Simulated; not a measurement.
Crystal: CuCl2.

```
Cu Cl
1.0
    -2.25486    2.25486    6.85990
     2.25486   -2.25486    6.85990
     2.25486    2.25486   -6.85990
Cu Cl
1 2
Direct
  0.00000 0.00000 0.00000
  0.00000 0.50000 0.50000
  0.50000 0.00000 0.50000
```

Measurements of this composition are mostly on another form, of space group No. 12.

| Property | Result |
| --- | --- |
| Program | unnamed code |
| Task | single point |
| Functional | PBE |
| Potentials or basis | all-electron LAPW, scalar-relativistic |
| Cutoff | 310 eV (chosen from the basis error) |
| Basis error allowed | 0.001 eV/atom |
| k mesh | 8 × 8 × 8 |
| Occupations | fermi-dirac, width 0.05 eV |
| Spin | no spin polarisation |

On this cell: pressure 0.3 GPa; largest force under 0.003 eV/Å; band gap on the k mesh none (metal or under the smearing width).

The same run follows on a disturbed copy (atoms moved at random, drawn with an rms of 0.05 Å):

```
Cu Cl
1.0
    -2.25486    2.25486    6.85990
     2.25486   -2.25486    6.85990
     2.25486    2.25486   -6.85990
Cu Cl
1 2
Direct
  0.99872 0.00092 0.99175
  0.99851 0.50922 0.51018
  0.49498 0.00372 0.50176
```

Problem. What does the disturbed cell give?

Solution. The energy (extrapolated to zero smearing) moves by +4.9 meV/atom; pressure 0.4 GPa; largest force 0.558 eV/Å; band gap on the k mesh none (metal or under the smearing width).

Forces in eV/Å, atoms in the order of the input:
```
Cu   0.483  0.043  0.036
Cl  -0.558 -0.003 -0.019
Cl   0.075 -0.040 -0.017
```

Stress tensor (GPa, compression positive):
```
 0.65 -0.01  0.04
-0.01  0.42  0.00
 0.04  0.00 -0.01
```

Caveats: an odd number of electrons without spin polarisation forces a metal; a magnetic or distorted state may lie lower; the run has no spin polarisation; semilocal functionals often make such compounds metallic where correlation or magnetic order opens a gap, which also shifts bond lengths.

Cost: of two timed runs behind this (PBE single point; inputs of 3 atoms), the shorter took 37 s of wall time and the longer 5.7 min, on 2 threads of Arm Neoverse V1 or Arm Neoverse V2. Launch command: `dft run input.yaml --threads 2 --pin off --max-ram 6144MiB --backend cpu --events-out ev --progress --plain --runs-dir out`. The hosts were shared, so the times are rough. The program was a development build.
